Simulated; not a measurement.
Set up this calculation, as the native input.

- Task: band structure
- Functional: r2SCAN
- Potentials or basis: built-in PAW
- Cutoff: 500 eV (not typed: the program's choice for these potentials)
- k mesh: 9 × 9 × 3
- Occupations: fermi-dirac, width 0.05 eV
- Spin: no spin polarisation
- Path: [["G", "M", "K", "G", "A", "L", "H", "A"], ["L", "M"], ["K", "H"]]
- Points for each segment of the path: 10

Crystal: Nb2AsC.

```xyz
8
Lattice="3.3572 0.0000 0.0000 -1.6786 2.9075 0.0000 0.0000 0.0000 11.9320" Properties=species:S:1:pos:R:3 pbc="T T T"
Nb    0.0000    1.9383    1.1296
Nb    1.6786    0.9692    7.0955
Nb    1.6786    0.9692   10.8024
Nb    0.0000    1.9383    4.8364
As    0.0000    1.9383    8.9490
As    1.6786    0.9692    2.9830
C     0.0000    0.0000    0.0000
C     0.0000    0.0000    5.9660
```

The cell comes from a database or a generator and needn't be the stable form of this composition.

These files were run (other wordings do the same):

input.yaml

```yaml
crystal:
  lattice:
    - [3.3572416771, 0.0, 0.0]
    - [-1.6786208385, 2.907456579, 0.0]
    - [0.0, 0.0, 11.93195637]
  atoms:
    - { symbol: Nb, position: [0.3333333333, 0.6666666667, 0.09466616] }
    - { symbol: Nb, position: [0.6666666667, 0.3333333333, 0.59466616] }
    - { symbol: Nb, position: [0.6666666667, 0.3333333333, 0.90533384] }
    - { symbol: Nb, position: [0.3333333333, 0.6666666667, 0.40533384] }
    - { symbol: As, position: [0.3333333333, 0.6666666667, 0.75] }
    - { symbol: As, position: [0.6666666667, 0.3333333333, 0.25] }
    - { symbol: C, position: [0.0, 0.0, 0.0] }
    - { symbol: C, position: [0.0, 0.0, 0.5] }
hamiltonian:
  xc: r2scan
  pseudopotentials: { kind: paw }
kpoints:
  mp_grid: { grid: [9, 9, 3] }
  band_path:
    path:
      - [[0.0, 0.0, 0.0], [0.5, 0.0, 0.0], [0.3333333333, 0.3333333333, 0.0], [0.0, 0.0, 0.0], [0.0, 0.0, 0.5], [0.5, 0.0, 0.5], [0.3333333333, 0.3333333333, 0.5], [0.0, 0.0, 0.5]]
      - [[0.5, 0.0, 0.5], [0.5, 0.0, 0.0]]
      - [[0.3333333333, 0.3333333333, 0.0], [0.3333333333, 0.3333333333, 0.5]]
    npoints: 10
scf:
  occupations: { method: fermi_dirac, width: 0.05 }
  n_extra_bands: 20
output:
  forces: true
  stress: true
  eigenvalues: true
  fatbands: true
```

Potentials or basis: built-in PAW.

The run is started by

```bash
$ dft run input.yaml --threads 4 --pin off --max-ram 11264MiB --backend cpu --events-out ev --progress --plain --runs-dir out
```

Results of the run:

The pressure is -2.9 GPa. The largest force is 0.261 eV/Å. The band gap on the k mesh is none (metal or under the smearing width).

Caveat: the PAW data sets come from PBE, with cores solved anew for the run's functional, which leaves a small shift of forces and pressure.

It took 30 s on 4 threads of Intel(R) Xeon(R) Processor @ 2.50GHz (Skylake/Cascade Lake), with other jobs on the host, peak memory 0.94 GiB.
